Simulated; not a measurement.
Point defect: Li on a K site in KBr

Method: DFT PBE, scalar-relativistic, plane waves, PAW. Settings: 420 eV cutoff, 2×2×2 k-mesh, shifted by half a step, Gaussian smearing of 0.01 eV, collinear spin in charge +1, -1 alone.

Host crystal, relaxed:

```
CELL_PARAMETERS angstrom
0.00000 3.34997 3.34997
3.34997 0.00000 3.34997
3.34997 3.34997 0.00000
ATOMIC_POSITIONS crystal
K 0.00000 0.00000 0.00000
Br 0.50000 0.50000 0.50000
```

Supercell of 32 atoms, rows in host cell vectors: -1 -1 -1; -1 -1 3; -1 3 -1. Atoms relax at the host's cell, keeping the symmetry that the supercell leaves at the site. The cell is small, so energies carry finite-size errors of tenths of an eV. The host's Kohn–Sham gap is 4.32 eV. Atoms are taken from and returned to the elements' standard states. Charged cells are corrected for image charges with the computed static dielectric tensor (mean 5.7) and aligned with the host's potential at far atoms (alignment terms reach 0.39 eV; the program doubts the alignment in some charges, where it is up to 0.39 eV). No band-filling term is added, and the Fermi level counts from the host's valence band top.

Defect: Li on a K site set at (0.000, 0.000, 0.000) of the host cell. Before relaxation its nearest neighbours are 6 Br at 3.35 Å.

```tsv
charge	E_f at the valence band top (eV)	over the neutral state (eV)	moment (μB)	largest move (Å)	atoms near the site
+1	1.08	0.13	1.00	0.31	6 Br at 3.04 Å
0	0.96	0.00	0.00	0.25	6 Br at 3.10 Å
-1	5.93	4.97	0.50	0.26	6 Br at 3.09 Å
```

Among the charges computed the stable one is 0 at the valence band top and stays so across the gap. In charge +1, -1 the extra carrier would gain by moving to a band edge of the host, so it isn't bound in the gap. In charge +1, -1 the cell has partly filled bands: a level of the defect may be part filled, the carrier may sit in the host's bands, or levels may cross between the k points, so transitions that involve it are doubtful. Fractional moments come from partly filled bands of the small cell.

Timing: 7 of the runs behind this took 3.3 to 64 s of wall time each (median 11 s), on 1 to 4 threads of Arm Neoverse V2 or Intel Xeon Platinum 8581C (Emerald Rapids), where recorded. Among them: PBE single point, 6.9 s on 4 threads; PBE relaxation (3 runs), 33 to 64 s each on 4 threads. Launch command of the longest: `dft run input.yaml --threads 4 --pin off --max-ram 6144MiB --backend cpu --events-out ev --progress --plain --runs-dir out`. Each time covers all that its run computed. Some machines were shared, and the program was a development build.
